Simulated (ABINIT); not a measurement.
CaF2 (Fluorite):

```
Ca F
1.0
     0.00000    2.73100    2.73100
     2.73100    0.00000    2.73100
     2.73100    2.73100    0.00000
Ca F
1 2
Direct
  0.00000 0.00000 0.00000
  0.75000 0.75000 0.75000
  0.25000 0.25000 0.25000
```

Base run:

```yaml
Program: ABINIT 10.8.3 (patched build)
Functional: PBE
Potentials_or_basis: JTH PAW PBE v2.0
Cutoff: 626 eV
k_mesh: 8 × 8 × 8
Occupations: fermi-dirac, width 0.05 eV
Spin: no spin polarisation
```

Its results: band gap on the k mesh 7.29 eV, indirect (least direct gap 7.54 eV); pressure 2.0 GPa.

Problem. The run is repeated on the same cell with these changes: functional from PBE to PBEsol. What comes out?

Solution. Band gap on the k mesh 7.10 eV, indirect (least direct gap 7.36 eV); pressure -2.1 GPa.

PBEsol binds more tightly than PBE, so the same cell stands under less pressure.

Caveats: the PAW data sets were made with another functional, which shifts forces and pressure a little (some runs).

Wall times with 3 atoms in the input: PBE band structure, 63 s; PBEsol band structure, 67 s. They ran on one thread of Arm Neoverse V2. Launch command: `abinit run.abi > log 2>&1`. Each time covers all that its run computed. The hosts were shared with other jobs, which can slow a run.
